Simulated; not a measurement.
CsHgBr3: strain energy, fitted

CsHgBr3, Pm-3m, a = 5.534 Å. The structure is a COD entry; whether it is the stable form wasn't checked. The program: PBEsol, PAW, 420 eV, Γ-centred 6×6×6 mesh on 5 atoms, Gaussian smearing 0.10 eV; no spin polarisation. Series: biaxial strain in the a-b plane, c and atoms relaxed; x is the strain in per cent. y is the free energy over the unstrained cell, V0 = 33.895 Å³/atom.

```tsv
x (%)	y (meV/atom)
-3.0	?
-2.0	4.43
-1.0	1.04
0.0	0.00
1.0	1.05
2.0	4.04
3.0	8.83
```

Problem. Fit y = c2 x² + c3 x³ to the other rows, turn c2 into a modulus, and predict the missing energy.

Solution. Least squares on the rows shown. y = 1.057 x² − 0.02498 x³. In eV per unit strain² c2 is 10.57; M is the biaxial modulus (E = M V0 ε²): 10.57 × 160.2 / (33.895) = 50 GPa. The unstrained cell keeps some stress along the strain, worth a slope of 0.06 meV/atom per %, which the form leaves out. At x = -3.0 the fit asked for gives 10.19 meV/atom. The run gave 10.59 meV/atom, so the fit is 0.40 meV/atom too low, 3.8 % of the span of the series, against an rms of 0.02 meV/atom on the fitted rows. The row lies outside the fitted range. With a term in x⁴ added, a fit to the same known rows predicts 10.14 meV/atom, no real gain.

Spin–orbit coupling is left out, which can shift energies with elements as heavy as these.

Symmetry holds off the tilts and polar distortions that many cubic perovskites undergo.

Wall time of the runs with 5 atoms in the input, where recorded: PBEsol single point, 6.3 s; PBEsol cell relaxation (6 runs), 46 to 58 s each. They ran on one thread of Arm Neoverse V1. Launch command: `dft run input.yaml --threads 1 --pin off --max-ram 2560MiB --backend cpu --events-out ev --progress --plain --runs-dir out`. This isn't a like-for-like benchmark. The hosts were shared, so the times are rough. The program was a development build.
